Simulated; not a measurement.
Migration of Bi in AlGaN2

Method: DFT PBE, scalar-relativistic, plane waves, PAW. (420 eV cutoff, 3×3×3 k-mesh, Gaussian smearing of 0.02 eV, collinear spin)

Host crystal, relaxed:

```
Al Ga N
1.0
     3.16827    0.00000    0.00000
     0.00000    3.16827    0.00000
     0.00000    0.00000    4.46314
Al Ga N
1 1 2
Direct
  0.50000 0.50000 0.50000
  0.00000 0.00000 0.00000
  0.50000 0.00000 0.73827
  0.00000 0.50000 0.26173
```

In a supercell of 16 host sites, Bi trades places with a neighbouring Ga vacancy, moving 3.17 Å between the relaxed ends. Climbing-image nudged elastic band at fixed cell with images 0 (start) to 6 (end), the path measured over all atoms, converged to 0.05 eV/Å; the order of the saddle wasn't checked, and the small cell leaves errors of about a tenth of an eV.

Supercell rows in host cell vectors: 1 1 -1; -1 1 1; 1 -1 1. Bi was set at (0.000, 0.000, 0.000) of the host cell.

At the relaxed start Bi has 2 N at 2.08 Å, 2 N at 2.12 Å.

Spin-orbit coupling is left out, which matters for the bands and energies of heavy elements.

**Question.** What barrier does the band give, and what surrounds the atom at the top?

**Answer.** 0.52 eV at image 2, where Bi has 1 N at 2.06 Å, 2 N at 2.19 Å, 1 N at 2.41 Å, 2 N at 2.69 Å, 2 Al at 2.92 Å.

Cost: 1 run of about 23 core-minutes, on AMD EPYC 9R14 (Zen 4) (shared hosts).